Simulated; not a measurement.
43Ca fingerprints of the forms of CaH8Cl2O4

The numbers come from a DFT calculation (PBE, plane waves and PAW, scalar-relativistic, 420 eV cutoff). Q(43Ca) = -40.80 mb, I = 7/2. The cells come from the Materials Project (computed, not necessarily observed phases), with the atoms as given. Forces reach 0.4 eV/Å in them. Spin–orbit coupling is left out.

(1) A calculated 43Ca parameter set reads: |C_Q| = 2.17 MHz, η = 0.45. Which structure does it belong to?
A.
CaH8Cl2O4
```cif
data_CaH8Cl2O4
_symmetry_space_group_name_H-M 'P-1'
_symmetry_Int_Tables_number 2
_cell_length_a 6.4271
_cell_length_b 6.5156
_cell_length_c 8.5920
_cell_angle_alpha 92.385
_cell_angle_beta 97.856
_cell_angle_gamma 110.410
loop_
_atom_site_label
_atom_site_type_symbol
_atom_site_symmetry_multiplicity
_atom_site_Wyckoff_symbol
_atom_site_fract_x
_atom_site_fract_y
_atom_site_fract_z
Ca Ca 2 i 0.9884 0.1230 0.2560
H3 H 2 i 0.8114 0.6739 0.0770
H5 H 2 i 0.6516 0.7934 0.0100
H7 H 2 i 0.4415 0.0778 0.3229
H9 H 2 i 0.2982 0.8995 0.1807
H11 H 2 i 0.4068 0.5462 0.3412
H13 H 2 i 0.2980 0.5375 0.1651
H15 H 2 i 0.7570 0.4019 0.4040
H17 H 2 i 0.7686 0.2230 0.5215
Cl19 Cl 2 i 0.7042 0.2906 0.0453
Cl21 Cl 2 i 0.7713 0.7424 0.4209
O23 O 2 i 0.8131 0.8183 0.0458
O25 O 2 i 0.2867 0.9772 0.2784
O27 O 2 i 0.2695 0.4706 0.2651
O29 O 2 i 0.7395 0.2447 0.4089
```
B.
CaH8Cl2O4
```cif
data_CaH8Cl2O4
_symmetry_space_group_name_H-M 'P2_1/c'
_symmetry_Int_Tables_number 14
_cell_length_a 6.0895
_cell_length_b 7.7941
_cell_length_c 8.9387
_cell_angle_alpha 90.000
_cell_angle_beta 109.928
_cell_angle_gamma 90.000
loop_
_atom_site_label
_atom_site_type_symbol
_atom_site_symmetry_multiplicity
_atom_site_Wyckoff_symbol
_atom_site_fract_x
_atom_site_fract_y
_atom_site_fract_z
Ca Ca 2 a 0.0000 0.5000 0.5000
H3 H 4 e 0.1097 0.4399 0.1946
H7 H 4 e 0.9038 0.5716 0.1479
H11 H 4 e 0.5811 0.2716 0.4695
H15 H 4 e 0.4177 0.7984 0.2030
Cl Cl 4 e 0.7017 0.7840 0.4340
O23 O 4 e 0.0068 0.5048 0.2387
O27 O 4 e 0.6820 0.3088 0.4097
```

Results:

(1) A. CaH8Cl2O4 in P-1 gives |C_Q| = 2.17 MHz, η = 0.45; there Ca has 4 O at 2.34–2.51 Å, 3 Cl at 2.91–2.92 Å. CaH8Cl2O4 in P2_1/c gives |C_Q| = 2.81 MHz, η = 0.35; there Ca has 4 O at 2.35–2.36 Å, 2 Cl at 2.80 Å.

Time and hardware: of two timed runs behind this (inputs of 30 atoms), the shorter took 38 s of wall time and the longer 47 s, on one thread of Arm Neoverse V1 or Intel Xeon Platinum 8559C (Emerald Rapids). Launch command: `dft run input.yaml --threads 1 --pin off --max-ram 2560MiB --backend cpu --events-out ev --progress --plain --runs-dir out`. The hosts were shared, so the times are rough. The program was a development build.
